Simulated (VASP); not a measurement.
YSi2:

```
Y Si
1.0
     4.07549    0.00000    0.00000
    -2.03774    3.52947    0.00000
     0.00000    0.00000    3.99013
Y Si
1 2
Direct
  0.00000 0.00000 0.00000
  0.33333 0.66667 0.50000
  0.66667 0.33333 0.50000
```

The cell comes from a database or a generator and needn't be the stable form of this composition.

| Quantity | Value |
| --- | --- |
| Program | VASP 6.6.1 |
| Task | relaxation of cell and atoms |
| Functional | PBEsol |
| Potentials or basis | VASP PAW PBE potentials, release 64 (Y_sv, Si) |
| Cutoff | 600 eV |
| k mesh | 6 × 6 × 4 |
| Occupations | gaussian, width 0.1 eV |
| Spin | no spin polarisation |

At the start: pressure -2.5 GPa; volume 19.13 Å³/atom.

Q: How do energy, volume and symmetry change on relaxing?

A: Over 5 steps the energy falls by 4.3 meV/atom and the volume is 18.61 Å³/atom (-2.7 %); space group P6/mmm (No. 191, to 0.05 Å).

Step by step:
```
step  energy change (eV)  largest force (eV/Å)  pressure (GPa)  volume (Å³)
   1              0.0000                0.0000           -2.51        57.40
   2             -0.0083                0.0000            1.53        54.94
   3             -0.0128                0.0000           -0.02        55.85
   4             -0.0128                0.0000            0.03        55.81
   5             -0.0128                0.0000           -0.03        55.84
```

Final structure:
```
CELL_PARAMETERS angstrom
4.03368 0.00000 0.00000
-2.01684 3.49327 0.00000
0.00000 0.00000 3.96284
ATOMIC_POSITIONS crystal
Y 0.00000 0.00000 0.00000
Si 0.33333 0.66667 0.50000
Si 0.66667 0.33333 0.50000
```

Caveat: the k mesh is coarse (spacing up to 0.39 Å⁻¹), so the values aren't converged; the PAW data sets were made with another functional, which shifts forces and pressure a little.

Timing: the PBEsol cell relaxation behind this (3 atoms in its input) needed 38 s (wall time) on one MPI rank of Intel Xeon 6975P-C (Granite Rapids). The command was `mpirun -np 1 vasp_std > vasp.out`. The host was shared with other jobs, which can slow a run.
